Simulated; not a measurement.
The system is ZnCu2SnSe4.

```
Sn Se Zn Cu
1.0
    -2.84410    2.84410    5.66890
     2.84410   -2.84410    5.66890
     2.84410    2.84410   -5.66890
Sn Se Zn Cu
1 4 1 2
Cartesian
  0.0000 0.0000 5.6689
  -1.4715 1.4715 7.1269
  1.3726 1.3726 -1.4580
  1.4715 -1.4715 7.1269
  1.4715 1.4715 4.2109
  0.0000 0.0000 0.0000
  2.8441 0.0000 2.8344
  0.0000 2.8441 2.8344
```

```yaml
Program: an electronic-structure code
Task: relaxation of cell and atoms
Functional: PBEsol
Dispersion: D3(BJ)-ATM
Potentials_or_basis: built-in PAW
Cutoff: "420 eV (not typed: the program's choice for these potentials)"
k_mesh: 7 × 7 × 7
Occupations: fermi-dirac, width 0.05 eV
Spin: no spin polarisation
```

At the start: volume 22.93 Å³/atom.

How do energy, volume and symmetry change on relaxing?

It ends after 5 steps and the volume is 22.01 Å³/atom (-4.0 %); space group I-42m (No. 121, to 0.05 Å).

Step by step:
```
step  energy change (eV)  largest force (eV/Å)  volume (Å³)
   1              0.0000                0.8483       183.42
   2             -0.1948                0.1082       179.10
   3             -0.2093                0.0354       175.59
   4             -0.2100                0.0037       176.10
   5             -0.2079                0.0039       176.10
```

Final structure:
```yaml
crystal:
  lattice:
    - [-2.80152, 2.80152, 5.60927]
    - [2.80152, -2.80152, 5.60927]
    - [2.80152, 2.80152, -5.60927]
  atoms:
    - { symbol: Sn, position: [0.50000, 0.50000, 0.00000] }
    - { symbol: Se, position: [0.89718, 0.37517, 0.00000] }
    - { symbol: Se, position: [0.10282, 0.10282, 0.47800] }
    - { symbol: Se, position: [0.37517, 0.89718, 0.00000] }
    - { symbol: Se, position: [0.62483, 0.62483, 0.52200] }
    - { symbol: Zn, position: [0.00000, 0.00000, 0.00000] }
    - { symbol: Cu, position: [0.25000, 0.75000, 0.50000] }
    - { symbol: Cu, position: [0.75000, 0.25000, 0.50000] }
```

Caveat: the plane-wave basis is chosen anew once the cell has moved, so the energies of steps on either side of that aren't comparable; the run has no spin polarisation; pairwise dispersion overbinds metals, which lowers pressure and volume; the PAW data sets come from PBE, with cores solved anew for the run's functional, which leaves a small shift of forces and pressure.

The run behind this (8 atoms in its input) took 1.7 min of wall time on 4 threads of Arm Neoverse V2, with a peak memory of 0.93 GiB. The command was `dft run input.yaml --threads 4 --pin off --max-ram 11264MiB --backend cpu --events-out ev --progress --plain --runs-dir out`. The host was shared, and the program was a development build.
